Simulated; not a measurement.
A (100) slab of ScAl3 (Pm-3m (No. 221)), 6 planes, outer planes ScAl (top) and Al (bottom), with 12 atoms (Sc3Al9) in a surface cell of A = 16.854 Å², as cut from the bulk:

```
CELL_PARAMETERS angstrom
4.10533 0.00000 0.00000
0.00000 4.10533 0.00000
0.00000 0.00000 25.26333
ATOMIC_POSITIONS crystal
Al 0.00000 0.50000 0.29687
Al 0.50000 0.00000 0.29687
Sc 0.00000 0.00000 0.37812
Al 0.50000 0.50000 0.37812
Al 0.00000 0.50000 0.45937
Al 0.50000 0.00000 0.45937
Sc 0.00000 0.00000 0.54063
Al 0.50000 0.50000 0.54063
Al 0.00000 0.50000 0.62188
Al 0.50000 0.00000 0.62188
Sc 0.00000 0.00000 0.70313
Al 0.50000 0.50000 0.70313
```

The calculation used DFT PBE, scalar-relativistic, plane waves, PAW. Plane waves to 420 eV, a k mesh through Γ of 9×9×1 on the computed 12-atom cell and Gaussian smearing (0.10 eV); no spin polarisation. The cell repeats along c with a dipole correction in the vacuum.

Against the same 12 atoms in the bulk, the slab as cut lies 2.826 eV higher and the relaxed slab 2.796 eV higher.

Problem. Work out the surface energy before and after relaxation.

Solution. The slab has two faces, so γ = (E_slab − N·E_bulk)/(2A), the mean of both. As cut: 2.826/(2 × 16.854) = 0.0838 eV/Å², and 1 eV/Å² = 16.02 J/m², so γ = 1.34 J/m². Relaxed: 2.796/(2 × 16.854) = 0.0829 eV/Å² = 1.33 J/m². Relaxation recovers 1.1 % of the cost of cutting.

Problem. What is the ideal work of this cut, per area?

Solution. Griffith's ideal work is 2γ: 2.69 J/m² if the new faces stay rigid, 2.66 J/m² if they relax. One thickness was run, 6 planes, so γ can still shift with it.

Wall-clock times, where recorded: PBE cell relaxation (4 atoms), 10 s on 4 threads; PBE single point (2 runs, 4 to 12 atoms), 1.1 to 42 s each on one thread; PBE relaxation (12 atoms), 2.6 min on one thread. They ran on various AMD EPYC, Arm Neoverse and Intel Xeon processors. The times give a sense of scale, and aren't a controlled comparison. The hosts were shared, so the times are rough. The program was a development build.
